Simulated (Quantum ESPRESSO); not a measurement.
ThSb:

```
CELL_PARAMETERS angstrom
0.00000 3.15900 3.15900
3.15900 0.00000 3.15900
3.15900 3.15900 0.00000
ATOMIC_POSITIONS crystal
Th 0.00000 0.00000 0.00000
Sb 0.50000 0.50000 0.50000
```

* Program: Quantum ESPRESSO 7.5
* Task: single point
* Functional: PBE
* Potentials or basis: unnamed-code NC SR PBE actinides with PseudoDojo
* Cutoff: 1088 eV
* Density cutoff: 4354 eV
* k mesh: 7 × 7 × 7
* Occupations: fermi-dirac, width 0.05 eV
* Spin: no spin polarisation

On this cell: pressure 2.1 GPa; largest force zero by symmetry; band gap on the k mesh none (metal or under the smearing width).

The same run follows on a disturbed copy (atoms moved at random, drawn with an rms of 0.05 Å):

```xyz
2
Lattice="0.0000 3.1590 3.1590 3.1590 0.0000 3.1590 3.1590 3.1590 0.0000" Properties=species:S:1:pos:R:3 pbc="T T T"
Th    0.0324   -0.0634   -0.0375
Sb    3.1801    3.2013    3.1577
```

Problem. What does the disturbed cell give?

Solution. The energy (extrapolated to zero smearing) moves by +24.5 meV/atom; pressure 2.5 GPa; largest force 0.872 eV/Å; band gap on the k mesh none (metal or under the smearing width).

Forces in eV/Å, atoms in the order of the input:
```
Th  -0.085  0.824  0.272
Sb   0.085 -0.824 -0.272
```

Stress tensor (GPa, compression positive):
```
 2.06  0.04  0.01
 0.04  3.17 -0.13
 0.01 -0.13  2.18
```

Caveats: spin-orbit coupling is left out, which moves the levels of the heavy elements.

Run times: of two timed runs behind this (PBE single point; inputs of 2 atoms), the shorter took 97 s of wall time and the longer 15 min, on 2 threads of Arm Neoverse V1. Launch command of the longer: `OMP_NUM_THREADS=2 pw.x -in pw.in > pw.out`. The hosts were shared with other jobs.
